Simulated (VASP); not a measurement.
Input of a VASP 6.6.1 run:

POSCAR

```
VSe2
1.0
    3.3550015500      0.0000000000      0.0000000000
   -1.6775007700      2.9055165700      0.0000000000
    0.0000000000      0.0000000000     12.2679981000
V Se
2 4
Direct
    0.0000000000      0.0000000000      0.0000000000
    0.0000000000      0.0000000000      0.5000000000
    0.3333333333      0.6666666667      0.1250000000
    0.6666666667      0.3333333333      0.3750000000
    0.3333333333      0.6666666667      0.6250000000
    0.6666666667      0.3333333333      0.8750000000
```

The input INCAR.step1:

```
SYSTEM = VSe2
PREC     = Accurate       ! precision mode
ENCUT    = 450            ! plane-wave cutoff, eV
EDIFF    = 1E-5           ! SCF threshold, eV
ISMEAR   = 0              ! smearing method
SIGMA    = 0.05           ! smearing width, eV
LREAL    = .False.        ! projectors in reciprocal space
LASPH    = .True.         ! aspherical terms in the spheres
NELM     = 150            ! most SCF steps
ALGO     = Normal         ! electronic algorithm
ISIF     = 2              ! what is computed and relaxed
LWAVE    = .True.         ! write WAVECAR
ISPIN    = 2              ! spin polarisation
MAGMOM   = 2 -2 0 0 0 0   ! initial moments
LORBIT   = 11             ! projections on sites
LMAXMIX  = 4              ! l up to which the mixer works
NBANDS   = 38             ! bands
GGA      = PE             ! functional
```

The input INCAR.step2:

```
SYSTEM = VSe2
PREC     = Accurate       ! precision mode
ENCUT    = 450            ! plane-wave cutoff, eV
EDIFF    = 1E-6           ! SCF threshold, eV
ISMEAR   = 0              ! smearing method
SIGMA    = 0.05           ! smearing width, eV
LREAL    = .False.        ! projectors in reciprocal space
LASPH    = .True.         ! aspherical terms in the spheres
NELM     = 150            ! most SCF steps
ALGO     = Normal         ! electronic algorithm
ISIF     = 2              ! what is computed and relaxed
LWAVE    = .False.        ! write WAVECAR
LCHARG   = .True.         ! write CHGCAR
ISPIN    = 2              ! spin polarisation
MAGMOM   = 2 -2 0 0 0 0   ! initial moments
LORBIT   = 11             ! projections on sites
LMAXMIX  = 4              ! l up to which the mixer works
GGA      = PE             ! functional
LHFCALC  = .True.         ! exact exchange
HFSCREEN = 0.2            ! screening, 1/A
PRECFOCK = Fast         
LELF     = .True.         ! ELF
LVHAR    = .True.       
NBANDS   = 38             ! bands
ISTART   = 1
```

Contents of KPOINTS:

```
Automatic mesh
0
Gamma
  4 4 1
  0 0 0
```

Potentials or basis: VASP PAW PBE potentials, release 64 (V_sv, Se).

The run is started by

```sh
$ cat potpaw_PBE.64/V_sv/POTCAR potpaw_PBE.64/Se/POTCAR > POTCAR
$ cp INCAR.step1 INCAR
$ mpirun -np 1 vasp_std > vasp.out
$ cp INCAR.step2 INCAR
$ mpirun -np 1 vasp_std > vasp.out
```

Predict the pressure.

-1.7 GPa.

What does it give for the net moment?

0.00 μB per cell.

Forces in eV/Å, atoms in the order of the input:
```
V    0.000  0.000  0.000
V    0.000  0.000  0.000
Se   0.000  0.000 -0.062
Se   0.000  0.000  0.062
Se   0.000  0.000 -0.062
Se   0.000  0.000  0.062
```

Caveat: the k mesh is coarse (spacing up to 0.54 Å⁻¹), so the values aren't converged, least of all with exact exchange; the PAW data sets were made with another functional, which shifts forces and pressure a little; this functional lacks dispersion, which binds the layers, so the pressure and a relaxed spacing across them are unreliable.

The HSE06 single point behind this (6 atoms in its input) needed 43 min (wall time) on one MPI rank of Intel Xeon Platinum 8175M (Skylake/Cascade Lake). The host was shared with other jobs.
